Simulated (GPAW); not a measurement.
# Zn2SeS (R3m) in GPAW: band structure with r2SCAN

Aim: the band structure of Zn2SeS with r2SCAN.

All numbers are computed with GPAW 26.7.0; they aren't measurements. Logs are shortened: lines on timing, memory, paths and dates and some standing lists are left out, and cuts for length are marked. The log counts tension as positive stress, the text compression.

### 1 The crystal as given

The structure is trigonal, space group R3m (No. 160). Conventional cell: a = 3.907 Å, b = 3.907 Å, c = 19.151 Å, α = 90.00°, β = 90.00°, γ = 120.00°. Se (site symmetry 3m) is surrounded by 4 Zn at 2.42 to 2.45 Å. Zn (site symmetry 3m) has 3 S at 2.37 Å and 1 Se at 2.45 Å as nearest neighbours. Zn (site symmetry 3m) is surrounded by 1 S at 2.33 Å and 3 Se at 2.42 Å. S (site symmetry 3m) has 4 Zn at 2.33 to 2.37 Å as nearest neighbours.

The cell comes from a database or a generator and needn't be the stable form of this composition.

### 2 Band structure, r2SCAN

Contents of run.py:

```python
from ase import Atoms
from ase.dft.bandgap import bandgap
from ase.io import write
from ase.units import GPa
from gpaw import GPAW, PW

atoms = Atoms(['Se', 'Zn', 'Zn', 'S'],
              cell=[[1.9537496344, 1.1279978773, 6.383653157],
                    [-1.9537496344, 1.1279978773, 6.383653157],
                    [0.0, -2.2559957547, 6.383653157]],
              scaled_positions=[[0.62452694, 0.62452694, 0.62452694],
                                [0.49637739, 0.49637739, 0.49637739],
                                [0.00374386, 0.00374386, 0.00374386],
                                [0.12535081, 0.12535081, 0.12535081]],
              pbc=True)

calc = GPAW(mode=PW(600),
            xc='MGGA_X_R2SCAN+MGGA_C_R2SCAN',
            kpts={'size': (5, 5, 5), 'gamma': True},
            occupations={'name': 'fermi-dirac', 'width': 0.05},
            nbands=31,
            convergence={'density': 1e-05, 'energy': 1e-05},
            maxiter=150,
            txt='gpaw.txt')
atoms.calc = calc
energy = atoms.get_potential_energy()
forces = atoms.get_forces()
stress = atoms.get_stress()
calc.write('gs.gpw')
write('result.traj', atoms)
print(f'Energy: {energy:.6f} eV')
print('Forces (eV/A):')
print(forces.round(4))
print('Stress (GPa):', (stress / GPa).round(3))
print('Fermi level:', round(calc.get_fermi_level(), 4), 'eV')
print(f'Gap: {bandgap(calc)[0]:.4f} eV, direct: {bandgap(calc, direct=True)[0]:.4f} eV')

path = atoms.cell.bandpath('GLB1,BZGX,QFP1Z,LP', npoints=60, eps=1e-4)
bs_calc = calc.fixed_density(kpts=path, symmetry='off', nbands=49,
                             convergence={'bands': 'CBM+6.0', 'eigenstates': 1e-6}, txt='bands.txt')
bs = bs_calc.band_structure()
bs.write('bs.json')
print(f'Gap on the path: {bandgap(bs_calc)[0]:.4f} eV')
```

Potentials or basis: GPAW PAW data sets (gpaw-data 1.2.1), pw.

Command:

```
OMP_NUM_THREADS=1 python run.py
```

gpaw.txt:

```text
__  _  _
 | _ |_)|_||  |
 |__||  | ||/\| - 26.7.0

Input parameters:
  mode=PW(ecut=600.0),
  convergence={'density': 1e-05, 'energy': 1e-05},
  kpts=MonkhorstPack(size=(5, 5, 5), gamma=True),
  maxiter=150,
  nbands=31,
  occupations=Occupations(name='fermi-dirac', width=0.05),
  xc=XC(name='MGGA_X_R2SCAN+MGGA_C_R2SCAN')

Diagonalizing LCAO Hamiltonian
Converting LCAO to pw mode

       Se

       Zn

       S

       Zn

Atoms  # Å, Bohr magnetons
|   | symbol |        x |         y |         z |    initial magnetic moments |
|---|--------|----------|-----------|-----------|-----------------------------|
| 0 |     Se | 0.000000 | -0.000000 | 11.960290 | ( 0.0000,  0.0000,  0.0000) |
| 1 |     Zn | 0.000000 | -0.000000 |  9.506103 | ( 0.0000,  0.0000,  0.0000) |
| 2 |     Zn | 0.000000 | -0.000000 |  0.071699 | ( 0.0000,  0.0000,  0.0000) |
| 3 |      S | 0.000000 | -0.000000 |  2.400588 | ( 0.0000,  0.0000,  0.0000) |

Unit cell  # Å
| periodic |         x |         y |        z |  lengths |    angles |
|----------|-----------|-----------|----------|----------|-----------|
|      yes |  1.953750 |  1.127998 | 6.383653 | 6.770565 | 33.544158 |
|      yes | -1.953750 |  1.127998 | 6.383653 | 6.770565 | 33.544158 |
|      yes |  0.000000 | -2.255996 | 6.383653 | 6.770565 | 33.544158 |

Number of symmetries: 6
Symmetry operations  # r_c * U_cc + t_c -> r_c
|   | kind |            matrix            |
|---|------|------------------------------|
| 0 |  E   |  1, 0, 0,  0, 1, 0,  0, 0, 1 |
| 1 |  σ   |  1, 0, 0,  0, 0, 1,  0, 1, 0 |
| 2 |  σ   |  0, 1, 0,  1, 0, 0,  0, 0, 1 |
| 3 |  C3  |  0, 1, 0,  0, 0, 1,  1, 0, 0 |
| 4 |  C3  |  0, 0, 1,  1, 0, 0,  0, 1, 0 |
| 5 |  σ   |  0, 0, 1,  0, 1, 0,  1, 0, 0 |

BZ-sampling:
  Number of BZ points: 125
  Number of IBZ points: 19

  Monkhorst-Pack size: [5, 5, 5]
  Monkhorst-Pack shift: [0, 0, 0]

K-points  # in reciprocal-cell coordinates
|     |                                coordinates |     weight |
|-----|--------------------------------------------|------------|
|   0 | (  0.00000000,   0.00000000,   0.00000000) | 0.00800000 |
|   1 | (  0.20000000,   0.00000000,  -0.20000000) | 0.04800000 |
|   2 | (  0.20000000,   0.00000000,   0.00000000) | 0.04800000 |
|   3 | (  0.20000000,   0.20000000,  -0.20000000) | 0.04800000 |
|   4 | (  0.20000000,   0.20000000,   0.00000000) | 0.04800000 |
|   5 | (  0.20000000,   0.20000000,   0.20000000) | 0.01600000 |
|   6 | (  0.40000000,  -0.20000000,  -0.20000000) | 0.04800000 |
|   7 | (  0.40000000,   0.00000000,  -0.40000000) | 0.04800000 |
|   8 | (  0.40000000,   0.00000000,  -0.20000000) | 0.09600000 |
|   9 | (  0.40000000,   0.00000000,   0.00000000) | 0.04800000 |
| ... |                                            |            |
|  18 | (  0.40000000,   0.40000000,   0.40000000) | 0.01600000 |

Plane wave coefficients: 2839
Cutoff: 600.0 eV

Spin-components: 1 (collinear spins)
Bands:           31
Projectors:      22
Spin-degeneracy: 2
Datatype:        complex128

Parallelization:
  kpt:    1
  domain: 1
  band:   1

Density:
  Valence electrons: 36.0
  Components: 1
  Grid points: [40 40 40]
  Charge: 0.0  # |e|

Potential:
  Grid points: [40 40 40]

species:
  Se:
    name:    Selenium
    Z:       34.0
    valence: 6
    core:    28
    charge:  0.0  # [|e|]
    compensation charges:
      type: gauss
      rc: 0.27  # [Å]
      lmax: 2
    cutoffs:
      filter: 1.77  # [Å]
      core: 2.67  # [Å]
    projectors
    | kind |    occ | energy [eV] | rcut [Å] |
    |------|--------|-------------|----------|
    |   4s |  2.000 |     -17.277 |    0.847 |
    |   4p |  4.000 |      -6.512 |    1.005 |
    |    s |        |       9.935 |    0.847 |
    |    p |        |      20.699 |    1.005 |
    |    d |        |       0.000 |    0.847 |

    Using partial waves for Se as LCAO basis

  Zn:
    name:    Zinc
    Z:       30.0
    valence: 12
    core:    18
    charge:  0.0  # [|e|]
    compensation charges:
      type: gauss
      rc: 0.37  # [Å]
      lmax: 2
    cutoffs:
      filter: 2.14  # [Å]
      core: 2.28  # [Å]
    projectors
    | kind |    occ | energy [eV] | rcut [Å] |
    |------|--------|-------------|----------|
    |   4s |  2.000 |      -5.977 |    1.286 |
    |   4p |  0.000 |      -1.117 |    1.270 |
    |   3d | 10.000 |     -10.142 |    1.180 |
    |    s |        |      21.234 |    1.286 |
    |    p |        |      26.095 |    1.270 |
    |    d |        |      17.070 |    1.180 |

    Using partial waves for Zn as LCAO basis

  S:
    name:    Sulfur
    Z:       16.0
    valence: 6
    core:    10
    charge:  0.0  # [|e|]
    compensation charges:
      type: gauss
      rc: 0.24  # [Å]
      lmax: 2
    cutoffs:
      filter: 1.77  # [Å]
      core: 1.66  # [Å]
    projectors
    | kind |    occ | energy [eV] | rcut [Å] |
    |------|--------|-------------|----------|
    |   3s |  2.000 |     -17.254 |    0.974 |
    |   3p |  4.000 |      -7.008 |    0.979 |
    |    s |        |       9.957 |    0.974 |
    |    p |        |      20.203 |    0.979 |
    |    d |        |       0.000 |    0.900 |

    Using partial waves for S as LCAO basis

Reference energy: -174683.805334  # eV

eigensolver:
  PPCG
  Converge bands: occupied
  niter=2

density mixing:
  MSR1-Mixer
  Pratt-step length: 0.05
  Maximum mixing coefficient: 0.75
  Old densities: 10
  SVD Regularization: 0.005
  Good broyden scale: 1.0
  Trust region scale: 1.0
  Backstep threshold: 4.0
  History deletion threshold: 6.0
  Fourier metric: weight=20.0, sigma=0.015

occupation numbers:
  Fermi-Dirac:
    width: 0.0500  # eV

poisson solver:
  ecut: 4800.0  # eV

xc functional:
  name: MGGA_X_R2SCAN+MGGA_C_R2SCAN with 2 nearest neighbor stencil

convergence criteria:
- Maximum integral of absolute [dens]ity change: 1e-05 electrons / valence electron
- Maximum [total energy] change in last 3 cyles: 1e-05 eV / valence electron
- Maximum integral of absolute [eigenst]ate change: 4e-08 eV^2 / valence electron
maximum number of iterations: 150

SCF iterations
|iter     | |      energy | eigst |  dens |
|---------|-|-------------|-------|-------|
|iter:   1| |  -43.970937 | -0.01 |       |
|iter:   2| |  -39.950022 | -0.88 | -1.27 |
|iter:   3| |-34569050.612053 | +6.64 | -1.23 |
|iter:   4| |  -21.612895 | +2.01 | +2.48 |
|iter:   5| |  -39.755292 | +0.61 | -0.61 |
|iter:   6| |  -39.811579 | -0.96 | -1.89 |
|iter:   7| |  -39.807043 | -2.58 | -2.00 |
|iter:   8| |  -39.803558 | -3.34 | -2.22 |
|iter:   9| |  -39.803553 | -4.53 | -2.76 |
|iter:  10| |  -39.803526c| -4.66 | -3.01 |
|iter:  11| |  -39.803515c| -5.19 | -3.46 |
|iter:  12| |  -39.803507c| -6.22 | -3.68 |
|iter:  13| |  -39.803507c| -7.62c| -4.32 |
|iter:  14| |  -39.803507c| -8.22c| -4.86 |
|iter:  15| |  -39.803507c| -8.05c| -5.47c|

Converged in 15 steps
Energy contributions relative to reference atoms: (reference = -174683.805334)

Energy contributions:
  Kinetic:          44.158135
  Coulomb:         -37.771575
  Zero:             -0.211699
  External:          0.000000
  Xc:              -45.978368
  Entropy:          -0.000000
  Spinorbit:         0.000000
  ----------------------------
  Free energy:     -39.803507
  Extrapolated:    -39.803507

dipole moment: (-0.000000, 0.000000, -62.842101)  # |e|*Ang

Fermi level: 4.846
Eigenvalues  # (at kpt = [0.000, 0.000, 0.000])
| band index |      eig [eV] | occ [0-2] |
|------------|---------------|-----------|
|          0 |       -10.143 |     2.000 |
|        ... |               |           |
|         10 |        -2.439 |     2.000 |
|         11 |        -2.328 |     2.000 |
|         12 |        -1.810 |     2.000 |
|         13 |         2.545 |     2.000 |
|         14 |         2.545 |     2.000 |
|         15 |         3.561 |     2.000 |
[... 8 lines left out ...]
|         24 |        10.742 |     0.000 |
|         25 |        12.855 |     0.000 |
|        ... |               |           |
|         30 |        17.547 |     0.000 |

Gap: 2.042 eV
Transition (v -> c):
  (s=0, k=0, n=17, [0.00, 0.00, 0.00]) -> (s=0, k=0, n=18, [0.00, 0.00, 0.00])
No difference between direct/indirect transitions

Forces  # eV/Ang
|       x |        y |        z |
|---------|----------|----------|
| 0.00000 |  0.00000 | -0.01280 |  # Se   0
| 0.00000 | -0.00000 |  0.00710 |  # Zn   1
| 0.00000 | -0.00000 |  0.00273 |  # Zn   2
| 0.00000 | -0.00000 |  0.00245 |  # S    3

Stress tensor  # eV/Ang^3
|         x |        y |        z |
|-----------|----------|----------|
|  0.001781 | 0.000000 | 0.000000 |
| -0.000000 | 0.001781 | 0.000000 |
|  0.000000 | 0.000000 | 0.002364 |

# Writing to gs.gpw (mode='')
```

Run time: 16 min. Hardware: 1 thread of Arm Neoverse V2, shared host; peak memory 0.63 GiB.

What came out:

```yaml
Free_energy: -39.8035 eV
Pressure: -0.3 GPa
Largest_force: 0.013 eV/Å
Band_gap_on_the_k_mesh: 2.04 eV, direct
Band_gap_along_the_path: 2.04 eV, direct
```

Forces on the atoms (eV/Å):
```
Se   0.000  0.000 -0.013
Zn   0.000  0.000  0.007
Zn   0.000  0.000  0.003
S    0.000  0.000  0.002
```

Levels at the corners of the path, in eV from the valence-band top:
| point | band 15 | band 16 | band 17 | band 18 | band 19 | band 20 | band 21 | band 22 |
| --- | --- | --- | --- | --- | --- | --- | --- | --- |
| Γ | -1.21 | -0.20 | 0.00 | 0.00 | 2.04 | 3.35 | 6.37 | 6.37 |
| L | -2.78 | -2.52 | -2.15 | -1.47 | 4.07 | 4.51 | 5.95 | 6.19 |
| B1 | -3.35 | -2.96 | -2.02 | -1.72 | 4.50 | 4.56 | 6.10 | 6.86 |
| B | -3.35 | -2.96 | -2.02 | -1.72 | 4.50 | 4.56 | 6.10 | 6.86 |
| Z | -1.05 | -1.05 | -0.24 | -0.24 | 3.19 | 3.77 | 6.78 | 6.86 |
| Γ | -1.21 | -0.20 | 0.00 | 0.00 | 2.04 | 3.35 | 6.37 | 6.37 |
| X | -3.50 | -2.90 | -2.08 | -1.73 | 4.30 | 5.26 | 5.84 | 6.68 |
| Q | -3.50 | -2.90 | -2.08 | -1.73 | 4.30 | 5.26 | 5.84 | 6.68 |
| F | -2.52 | -2.47 | -1.05 | -0.98 | 3.21 | 3.36 | 4.01 | 6.94 |
| P1 | -2.51 | -2.44 | -1.49 | -1.08 | 3.48 | 3.75 | 4.20 | 6.59 |
| Z | -1.05 | -1.05 | -0.24 | -0.24 | 3.19 | 3.77 | 6.78 | 6.86 |
| L | -2.78 | -2.52 | -2.15 | -1.47 | 4.07 | 4.51 | 5.95 | 6.19 |
| P | -2.51 | -2.44 | -1.49 | -1.08 | 3.48 | 3.75 | 4.20 | 6.59 |

Caveat: the PAW data sets were made with another functional, which shifts forces and pressure a little; the program warned that so skewed a cell can give wrong results. r2SCAN opens gaps a little over a GGA but as a rule still falls short of measured ones.
